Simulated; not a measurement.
The system is Li2Se.

```
CELL_PARAMETERS angstrom
0.00000 3.00250 3.00250
3.00250 0.00000 3.00250
3.00250 3.00250 0.00000
ATOMIC_POSITIONS crystal
Se 0.00000 0.00000 0.00000
Li 0.75000 0.75000 0.75000
Li 0.25000 0.25000 0.25000
```

- Program: an electronic-structure code
- Task: relaxation of cell and atoms
- Functional: PBE
- Dispersion: D3(BJ)-ATM
- Potentials or basis: built-in PAW
- Cutoff: 420 eV (not typed: the program's choice for these potentials)
- k mesh: 8 × 8 × 8
- Occupations: fermi-dirac, width 0.05 eV
- Spin: no spin polarisation

At the start: volume 18.05 Å³/atom.

Q: Where does the relaxation end?

A: It ends after 4 steps and the volume is 16.88 Å³/atom (-6.4 %); space group Fm-3m (No. 225, to 0.05 Å).

The path:
```tsv
step	energy change (eV)	largest force (eV/Å)	volume (Å³)
1	0.0000	0.0000	54.14
2	-0.0252	0.0000	51.00
3	-0.0255	0.0000	50.65
4	-0.0254	0.0000	50.65
```

Final structure:
```
Se Li
1.0
     0.00000    2.93656    2.93656
     2.93656    0.00000    2.93656
     2.93656    2.93656    0.00000
Se Li
1 2
Direct
  0.00000 0.00000 0.00000
  0.75000 0.75000 0.75000
  0.25000 0.25000 0.25000
```

Caveat: the plane-wave basis is chosen anew once the cell has moved, so the energies of steps on either side of that aren't comparable.

Time and hardware: the run behind this (3 atoms in its input) took 3.5 s on 2 threads of Arm Neoverse V2, with a peak memory of 0.32 GiB. The command was `dft run input.yaml --threads 2 --pin off --max-ram 5632MiB --backend cpu --events-out ev --progress --plain --runs-dir out`. The host was shared, and the program was a development build.
